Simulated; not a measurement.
**Co2Ge: a stretch of c alone**

One table from this session's results is given with a row withheld; the runs are named, their logs left out.

Computed with an electronic-structure code (DFT PBEsol, scalar-relativistic, plane waves, PAW, unless a step's input says otherwise).

3 further runs of the same task are left out: 3 set aside as unsound or not needed.

**The structure to begin with**

Symmetry: P6_3/mmc, No. 194, hexagonal system. The conventional cell has a = 3.947 Å, b = 3.947 Å, c = 4.932 Å, α = 90.00°, β = 90.00°, γ = 120.00°. Co (site symmetry -6m2) has 5 Ge at 2.28 to 2.47 Å and 6 Co at 2.59 Å as nearest neighbours. Co (site symmetry -3m) is surrounded by 8 Co at 2.47 to 2.59 Å and 6 Ge at 2.59 Å. Ge (site symmetry -6m2) is surrounded by 11 Co at 2.28 to 2.59 Å.

As a file:

```
Co Ge
1.0
     3.94742    0.00000    0.00000
    -1.97371    3.41856    0.00000
     0.00000    0.00000    4.93151
Co Ge
4 2
Direct
  0.66667 0.33333 0.25000
  0.00000 0.00000 0.50000
  0.00000 0.00000 0.00000
  0.33333 0.66667 0.75000
  0.33333 0.66667 0.25000
  0.66667 0.33333 0.75000
```

It goes back to an entry of the Materials Project.

This cell was relaxed beforehand with the same method: volume 11.09 Å³/atom, gap on the mesh none (metal).

Set-up of the first run:

input.yaml reads:

```yaml
crystal:
  lattice:
    - [3.9474182888, 0.0, 0.0]
    - [-1.9737091444, 3.4185645174, 0.0]
    - [0.0, 0.0, 4.9315108733]
  atoms:
    - { symbol: Co, position: [0.6666666667, 0.3333333333, 0.25] }
    - { symbol: Co, position: [0.0, 0.0, 0.5] }
    - { symbol: Co, position: [0.0, 0.0, 0.0] }
    - { symbol: Co, position: [0.3333333333, 0.6666666667, 0.75] }
    - { symbol: Ge, position: [0.3333333333, 0.6666666667, 0.25] }
    - { symbol: Ge, position: [0.6666666667, 0.3333333333, 0.75] }
basis:
  ecutwfc: 420
kpoints:
  mp_grid: { grid: [12, 12, 8] }
hamiltonian:
  xc: pbesol
scf:
  occupations: { method: gaussian, width: 0.1 }
output:
  forces: true
  stress: true
  eigenvalues: true
```

Launch:

```console
$ dft run input.yaml --threads 1 --pin off --max-ram 2560MiB --backend cpu --events-out ev --progress --plain --runs-dir out
```

Steps of the session up to this table: Reference cell for the strains; At -1.0 %; Strain +1.0 %; Strain -2.0 %; The cell strained by +2.0 %; The cell strained by -3.0 %; Strain +3.0 %.

One of the session's tables, all rows but one given; the rest of the session is left out.

Lengths are those of the vectors of the cell that was run; stresses in GPa:

```
strain (%)  ΔE (meV/atom)  c (Å)
      -3.0           14.1  4.784
      -2.0            6.0  4.833
      -1.0              ?      ?
      +0.0            0.0  4.932
      +1.0            1.4  4.981
      +2.0            5.5  5.030
      +3.0           11.8  5.079
```

Q: Estimate the row for strain (%) = -1.0 from the others.

Worked estimate for «ΔE (meV/atom)». A straight line through the neighbours (-2.0, 6.0) and (0.0, 0.0) gives 6.0 + (0.0 − 6.0) × (-1.0 + 2.0) / (0.0 + 2.0) = 3.0; a parabola fitted to 4 rows on both sides gives 1.4.

The run gave: ΔE (meV/atom): 1.4; c (Å): 4.882. In «ΔE (meV/atom)» the line misses by +1.6 and the parabola by 0.0.

ΔE is over the unstrained cell. Stress in GPa, positive in compression, on the Cartesian axes of the input. 

Caveats from the session: Spin polarisation is off in the runs that give these values; a magnetic solution could lie lower.

Wall time of the runs with 6 atoms in the input: PBEsol single point (7 runs), 12 to 24 s each; PBEsol cell relaxation, 2.8 min. They ran on one thread of various AMD EPYC, Arm Neoverse and Intel Xeon processors. This isn't a like-for-like benchmark. The hosts were shared, so the times are rough. The program was a development build.
